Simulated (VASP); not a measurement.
A run of VASP 6.6.1 is set up as follows.

The input POSCAR:

```
TlCl
1.0
    0.0000000000      3.2195507644      3.2195507644
    3.2195507644      0.0000000000      3.2195507644
    3.2195507644      3.2195507644      0.0000000000
Tl Cl
1 1
Direct
    0.0000000000      0.0000000000      0.0000000000
    0.5000000000      0.5000000000      0.5000000000
```

File INCAR.step1:

```
PREC = Accurate ; ENCUT = 520
EDIFF = 1E-5 ; ISMEAR = -1
SIGMA = 0.05 ; LREAL = F
LASPH = T ; NELM = 100
ALGO = Normal ; ISIF = 2
LWAVE = T ; LCHARG = F
NBANDS = 17 ; GGA = PE
```

The input INCAR.step2:

```
PREC = Accurate ; ENCUT = 520
EDIFF = 1E-6 ; ISMEAR = -1
SIGMA = 0.05 ; LREAL = F
LASPH = T ; NELM = 100
ALGO = Normal ; ISIF = 2
LWAVE = F ; LCHARG = F
GGA = PE ; LHFCALC = T
HFSCREEN = 0.2 ; AEXX = 0.4
PRECFOCK = Fast ; NBANDS = 17
ISTART = 1
```

The input KPOINTS:

```
regular mesh
0
Gamma
  4 4 4
```

Potentials or basis: VASP PAW PBE potentials, release 64 (Tl_d, Cl).

Launch:

```sh
$ cat potpaw_PBE.64/Tl_d/POTCAR potpaw_PBE.64/Cl/POTCAR > POTCAR
$ cp INCAR.step1 INCAR
$ mpirun -np 1 vasp_std > vasp.out
$ cp INCAR.step2 INCAR
$ mpirun -np 1 vasp_std > vasp.out
```

Problem. Estimate the pressure.

Solution. 0.7 GPa.

Problem. Estimate the band gap on the k mesh.

Solution. 3.67 eV, direct.

Caveat: the k mesh is coarse (spacing up to 0.42 Å⁻¹), so the values aren't converged, least of all with exact exchange; the PAW data sets were made with another functional, which shifts forces and pressure a little; spin-orbit coupling is left out, which as a rule narrows the gap of such compounds by several tenths of an eV. A k mesh can miss the band edges.

Timing: the HSE(alpha single point behind this (2 atoms in its input) took 1.8 min of wall time on one MPI rank of Intel Xeon 6975P-C (Granite Rapids). The host was shared with other jobs.
